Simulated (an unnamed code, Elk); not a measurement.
## unnamed-code LAPW against Elk on Os

```
Os
1.0
     2.73410    0.00000    0.00000
    -1.36705    2.36780    0.00000
     0.00000    0.00000    4.31970
Os
2
Direct
  0.33333 0.66667 0.25000
  0.66667 0.33333 0.75000
```

Atoms are numbered in the order listed.

Conventional cell: a = 2.734 Å, b = 2.734 Å, c = 4.320 Å, α = 90.00°, β = 90.00°, γ = 120.00°. Os (atom 1) has 12 Os at 2.68 to 2.73 Å as nearest neighbours.

The cell comes from COD entry 9017843, which wasn't checked; take it as a given geometry.

Spin–orbit coupling is left out, though it moves levels of the heavy atoms by tenths of an eV or more.

Methods: DFT, PBE, all-electron LAPW, scalar-relativistic (unnamed code); DFT, PBE, all-electron APW+lo, Dirac cores, scalar-relativistic bands (Elk 11.2.3 with local patches).

For LAPW: a Γ-centred 17×17×10 k mesh, Fermi–Dirac smearing of 0.08 eV, basis error target 1 meV/atom, no spin polarisation. Elk uses a Γ-centred 12×12×7 k mesh, Fermi–Dirac smearing of 0.0544 eV, R·Kmax = 8 on the mean sphere radius, lmax = 10.

Levels are in eV from the Fermi level of each run, named by the unnamed code's filling and matched by band index.

Q: Give the gap or its absence and band levels at some symmetry points as each program finds them.

A: Gap: none: bands cross the Fermi level, a metal.
```tsv
quantity	unnamed code	Elk	difference
third level below zero at Γ (0.000, 0.000, 0.000)	-1.599	-1.602	-0.003
highest filled level at Γ (0.000, 0.000, 0.000)	-0.022	-0.033	-0.011
lowest empty level at Γ (0.000, 0.000, 0.000)	1.659	1.652	-0.007
third level below zero at L (0.500, 0.000, 0.500)	-1.250	-1.256	-0.006
highest filled level at L (0.500, 0.000, 0.500)	-0.211	-0.218	-0.007
lowest empty level at L (0.500, 0.000, 0.500)	2.360	2.363	+0.003
third empty level at L (0.500, 0.000, 0.500)	3.278	3.281	+0.003
third level below zero at H (0.333, 0.333, 0.500)	-3.479	-3.479	0.000
highest filled level at H (0.333, 0.333, 0.500)	-1.410	-1.404	+0.006
lowest empty level at H (0.333, 0.333, 0.500)	1.598	1.604	+0.006
```

Q: How closely do the listed levels (all under 8 eV) agree, and where least?

A: On average within 5 meV; the largest difference is 11 meV, for the highest filled level at Γ (0.000, 0.000, 0.000). Mesh, smearing or basis can differ between the runs, so the differences give a measure of numerical error and don't rank the programs.

Wall-clock times with 2 atoms in the input: unnamed code, 1.9 min on one thread (processor not recorded). The times give a sense of scale. Some hosts were shared, so the times are rough. The unnamed code was a development build.
